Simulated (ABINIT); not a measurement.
# TiAs (P6_3/mmc) in ABINIT: reference runs

Aim: a first look at TiAs with PBEsol, on the cell as given.

Everything below comes from runs of ABINIT 10.8.3 (patched build). Logs are shortened: lines on timing, memory, paths and dates and some standing lists are left out, and cuts for length are marked. The log counts tension as positive stress, the text compression.

## Step 1: Starting point

The structure is hexagonal, space group P6_3/mmc (No. 194). Conventional cell: a = 3.680 Å, b = 3.680 Å, c = 6.024 Å, α = 90.00°, β = 90.00°, γ = 120.00°. As (site symmetry -6m2) has 6 Ti at 2.60 Å as nearest neighbours. Around Ti (site symmetry -3m) lie 6 As at 2.60 Å.

The cell is a database's computed one.

## Step 2: Single point, PBEsol

File run.abi:

```
pp_dirpath "./"
pseudos "As.upf, Ti.upf"

acell 3*1.0
rprim
     6.9545464664     0.0000000000     0.0000000000
    -3.4772732332     6.0228139117     0.0000000000
     0.0000000000     0.0000000000    11.3830809715
ntypat 2
znucl 33 22
natom 4
typat 1 1 2 2
xcart
    -0.0000000002     2.1247572452     1.5059167600
     1.8400937513     1.0623786224     4.5177502800
     0.0000000000     0.0000000000     0.0000000000
     0.0000000000     0.0000000000     3.0118335200 Angstrom

ecut 42.0

kptopt 1
ngkpt 8 8 5
nshiftk 1
shiftk 0.0 0.0 0.0

ixc -116133

nband 33
occopt 3
tsmear 0.05 eV

nstep 100
tolvrs 1.0e-10

iomode 3
prtwf 0
prteig 0
prtebands 0
enunit 2
prtden 1
prtvha 1
prtvclmb 1
prtpot 1
prtelf 1
```

Potentials or basis: PseudoDojo NC SR PBEsol v0.4.1 standard.

The run is started by

```
> abinit run.abi > log 2>&1
```

run.abo:

```text
.Version 10.8.3 of ABINIT
 Symmetries : space group P6_3/m m c (#194); Bravais hP (primitive hexag.)
================================================================================
 Values of the parameters that define the memory need of the present run
     intxc =       0    ionmov =       0      iscf =       7    lmnmax =       6
     lnmax =       6     mgfft =      72  mpssoang =       3    mqgrid =    3321
     natom =       4  nloc_mem =       1    nspden =       1   nspinor =       1
    nsppol =       1      nsym =      24    n1xccc =    2501    ntypat =       2
    occopt =       3   xclevel =       2
       mpw =        6222          nfft =      145800          nkpt =          30
================================================================================
================================================================================

--------------------------------------------------------------------------------
------------- Echo of variables that govern the present computation ------------
--------------------------------------------------------------------------------
 -outvars: echo values of preprocessed input variables --------
            acell      1.0000000000E+00  1.0000000000E+00  1.0000000000E+00 Bohr
              amu      7.49215900E+01  4.78800000E+01
             ecut      4.20000000E+01 Hartree
           enunit           2
              ixc     -116133
         kptrlatt        8    0    0      0    8    0      0    0    5
          kptrlen      5.56363717E+01
            natom           4
            nband          33
            ngfft          45      45      72
             nkpt          30
            nstep         100
             nsym          24
           ntypat           2
           occopt           3
        prtebands           0
           prteig           0
           prtelf           1
           prtpot           1
         prtvclmb           1
           prtvha           1
            prtwf           0
            rprim      6.9545464664E+00  0.0000000000E+00  0.0000000000E+00
                      -3.4772732332E+00  6.0228139117E+00  0.0000000000E+00
                       0.0000000000E+00  0.0000000000E+00  1.1383080972E+01
          spgroup         194
           tolvrs      1.00000000E-10
           tsmear      1.83746611E-03 Hartree
            typat      1  1  2  2
           xangst      6.2795376032E-10  2.1247572447E+00  1.5059167610E+00
                       1.8400937505E+00  1.0623786229E+00  4.5177502790E+00
                       6.2795403947E-10  1.0904982720E-09  2.0525716340E-09
                       6.2795403947E-10  1.0904982720E-09  3.0118335200E+00
            xcart      1.1866606267E-09  4.0152092765E+00  2.8457702468E+00
                       3.4772732344E+00  2.0076046393E+00  8.5373107325E+00
                       1.1866611543E-09  2.0607430748E-09  3.8787982421E-09
                       1.1866611543E-09  2.0607430748E-09  5.6915404896E+00
             xred      3.3333333368E-01  6.6666666701E-01  2.5000000034E-01
                       6.6666666701E-01  3.3333333368E-01  7.5000000034E-01
                       3.4170908695E-10  3.4215619227E-10  3.4075117727E-10
                       3.4170908695E-10  3.4215619227E-10  5.0000000034E-01
            znucl       33.00000   22.00000

================================================================================

 chkinp: Checking input parameters for consistency.

================================================================================
== DATASET  1 ==================================================================

--- !DatasetInfo
iteration_state: {dtset: 1, }
dimensions: {natom: 4, nkpt: 30, mband: 33, nsppol: 1, nspinor: 1, nspden: 1, mpw: 6222, }
cutoff_energies: {ecut:  42.0, pawecutdg:  -1.0, }
electrons: {nelect:   5.40000000E+01, charge:   0.00000000E+00, occopt:   3.00000000E+00, tsmear:   1.83746611E-03, }
meta: {optdriver: 0, ionmov: 0, optcell: 0, iscf: 7, paral_kgb: 0, }
...

 Real(R)+Recip(G) space primitive vectors, cartesian coordinates (Bohr,Bohr^-1):
 R(1)=  6.9545465  0.0000000  0.0000000  G(1)=  0.1437908  0.0830177  0.0000000
 R(2)= -3.4772732  6.0228139  0.0000000  G(2)=  0.0000000  0.1660353  0.0000000
 R(3)=  0.0000000  0.0000000 11.3830810  G(3)=  0.0000000  0.0000000  0.0878497
 Unit cell volume ucvol=  4.7679104E+02 bohr^3
 Angles (23,13,12)=  9.00000000E+01  9.00000000E+01  1.20000000E+02 degrees

 getcut: wavevector=  0.0000  0.0000  0.0000  ngfft=  45  45  72
         ecut(hartree)=     42.000   => boxcut(ratio)=   2.16812

--- Pseudopotential description ------------------------------------------------
- pspini: atom type   1  psp file is ./As.upf
12 -116133 2 -1 1342                          pspcod,pspxc,lmax,lloc,mmax
     nproj     2     2     2

- pspini: atom type   2  psp file is ./Ti.upf
12 -116133 2 -1 1586                          pspcod,pspxc,lmax,lloc,mmax
     nproj     2     2     2
[... 87 lines left out ...]
force_length_stats: {min:   0.00000000E+00, max:   2.28902034E-26, mean:   1.14451017E-26, }
...

 Integrated electronic density in atomic spheres:
 ------------------------------------------------
 Atom  Sphere_radius  Integrated_density
    1        2.00000         12.42285867
    2        2.00000         12.42285867
    3        2.00000          9.51275062
    4        2.00000          9.51275062
================================================================================

 ----iterations are completed or convergence reached----

 Mean square residual over all n,k,spin=   14.511E-07; max=  25.671E-05
 reduced coordinates (array xred) for    4 atoms
       0.333333333675      0.666666667009      0.250000000341
       0.666666667008      0.333333333675      0.750000000341
       0.000000000342      0.000000000342      0.000000000341
       0.000000000342      0.000000000342      0.500000000341
 rms dE/dt=  1.3786E-25; max dE/dt=  2.7573E-25; dE/dt below (all hartree)
    1      -0.000000000000      0.000000000000      0.000000000000
    2       0.000000000000      0.000000000000      0.000000000000
    3      -0.000000000000      0.000000000000      0.000000000000
    4      -0.000000000000      0.000000000000      0.000000000000

 cartesian coordinates (angstrom) at end:
    1      0.00000000062795     2.12475724470317     1.50591676102629
    2      1.84009375047204     1.06237862289683     4.51775027897371
    3      0.00000000062795     0.00000000109050     0.00000000205257
    4      0.00000000062795     0.00000000109050     3.01183352000000

 cartesian forces (hartree/bohr) at end:
    1      0.00000000000000    -0.00000000000000    -0.00000000000000
    2     -0.00000000000000     0.00000000000000    -0.00000000000000
    3      0.00000000000000     0.00000000000000    -0.00000000000000
    4      0.00000000000000     0.00000000000000    -0.00000000000000
 frms,max,avg= 9.3448864E-27 1.9823498E-26   0.000E+00  0.000E+00  0.000E+00 h/b

 cartesian forces (eV/Angstrom) at end:
    1      0.00000000000000    -0.00000000000000    -0.00000000000000
    2     -0.00000000000000     0.00000000000000    -0.00000000000000
    3      0.00000000000000     0.00000000000000    -0.00000000000000
    4      0.00000000000000     0.00000000000000    -0.00000000000000
 frms,max,avg= 4.8053338E-25 1.0193652E-24   0.000E+00  0.000E+00  0.000E+00 e/A
 length scales=  1.000000000000  1.000000000000  1.000000000000 bohr
              =  0.529177210544  0.529177210544  0.529177210544 angstroms
 Fermi (or HOMO) energy (hartree) =   0.30897   Average Vxc (hartree)=  -0.43238
 Eigenvalues (hartree) for nkpt=  30  k points:
 kpt#   1, nband= 33, wtk=  0.00313, kpt=  0.0000  0.0000  0.0000 (reduced coord)
  -1.79001   -1.78896   -0.99354   -0.99354   -0.99328   -0.99328   -0.99269   -0.99266
  -0.99266   -0.99265   -0.99228   -0.99228   -0.92305   -0.92305   -0.92259   -0.92193
  -0.92193   -0.91226   -0.16197   -0.08471    0.08877    0.20327    0.20327    0.25894
   0.30087    0.30087    0.30673    0.30673    0.33767    0.33920    0.33920    0.36468
   0.36468
      occupation numbers for kpt#   1
   2.00000    2.00000    2.00000    2.00000    2.00000    2.00000    2.00000    2.00000
   2.00000    2.00000    2.00000    2.00000    2.00000    2.00000    2.00000    2.00000
   2.00000    2.00000    2.00000    2.00000    2.00000    2.00000    2.00000    2.00000
   1.97599    1.97599    1.54359    1.54359    0.00000    0.00000    0.00000    0.00000
   0.00000
 prteigrs : prtvol=0 or 1, do not print more k-points.

 Fermi (or HOMO) energy (eV) =   8.40753   Average Vxc (eV)= -11.76575
 Eigenvalues (   eV  ) for nkpt=  30  k points:
 kpt#   1, nband= 33, wtk=  0.00313, kpt=  0.0000  0.0000  0.0000 (reduced coord)
 -48.70856  -48.68003  -27.03558  -27.03558  -27.02864  -27.02864  -27.01246  -27.01152
 -27.01152  -27.01148  -27.00121  -27.00121  -25.11757  -25.11757  -25.10491  -25.08689
 -25.08689  -24.82374   -4.40735   -2.30495    2.41553    5.53126    5.53126    7.04614
   8.18701    8.18701    8.34660    8.34660    9.18840    9.23006    9.23006    9.92337
   9.92338
 prteigrs : prtvol=0 or 1, do not print more k-points.

--- !EnergyTerms
iteration_state     : {dtset: 1, }
comment             : Components of total free energy in Hartree
kinetic             :  1.99325947604746E+02
hartree             :  8.10473528561352E+01
xc                  : -6.44176687905916E+01
Ewald energy        : -2.10875060745927E+02
psp_core            :  9.86713509999552E+00
local_psp           : -2.42018527659009E+02
non_local_psp       : -1.03536805307769E+02
internal            : -3.30607626942420E+02
'-kT*entropy'       : -1.30054065785786E-03
total_energy        : -3.30608927483078E+02
total_energy_eV     : -8.99632722211155E+03
band_energy         : -3.56088560601369E+01
...

 Cartesian components of stress tensor (hartree/bohr^3)
  sigma(1 1)=  1.38779513E-04  sigma(3 2)=  0.00000000E+00
  sigma(2 2)=  1.38779513E-04  sigma(3 1)=  0.00000000E+00
  sigma(3 3)=  8.05228323E-05  sigma(2 1)=  0.00000000E+00

-Cartesian components of stress tensor (GPa)         [Pressure= -3.5117E+00 GPa]
- sigma(1 1)=  4.08303424E+00  sigma(3 2)=  0.00000000E+00
- sigma(2 2)=  4.08303424E+00  sigma(3 1)=  0.00000000E+00
- sigma(3 3)=  2.36906352E+00  sigma(2 1)=  0.00000000E+00

== END DATASET(S) ==============================================================
================================================================================

 -outvars: echo values of variables after computation  --------
            acell      1.0000000000E+00  1.0000000000E+00  1.0000000000E+00 Bohr
           etotal     -3.3060892748E+02
            fcart      1.9823497634E-26 -1.1445101696E-26 -0.0000000000E+00
                      -1.9823497634E-26  1.1445101696E-26 -0.0000000000E+00
                       0.0000000000E+00  0.0000000000E+00 -0.0000000000E+00
                       0.0000000000E+00  0.0000000000E+00 -0.0000000000E+00
            rprim      6.9545464664E+00  0.0000000000E+00  0.0000000000E+00
                      -3.4772732332E+00  6.0228139117E+00  0.0000000000E+00
                       0.0000000000E+00  0.0000000000E+00  1.1383080972E+01
           strten      1.3877951311E-04  1.3877951312E-04  8.0522832286E-05
                       0.0000000000E+00  0.0000000000E+00  0.0000000000E+00
           xangst      6.2795376032E-10  2.1247572447E+00  1.5059167610E+00
                       1.8400937505E+00  1.0623786229E+00  4.5177502790E+00
                       6.2795403947E-10  1.0904982720E-09  2.0525716340E-09
                       6.2795403947E-10  1.0904982720E-09  3.0118335200E+00
             xred      3.3333333368E-01  6.6666666701E-01  2.5000000034E-01
                       6.6666666701E-01  3.3333333368E-01  7.5000000034E-01
                       3.4170908695E-10  3.4215619227E-10  3.4075117727E-10
                       3.4170908695E-10  3.4215619227E-10  5.0000000034E-01
 Calculation completed.
```

It took 16 min on 1 thread of AMD EPYC, shared host; peak memory 0.19 GiB.

What came out:

```
Free energy                                           : -8996.3272 eV
Pressure                                              : -3.5 GPa
Band gap on the k mesh                                : none (metal or under the smearing width)
Valence electrons inside the program's atomic spheres : As 12.42; Ti 9.51
```
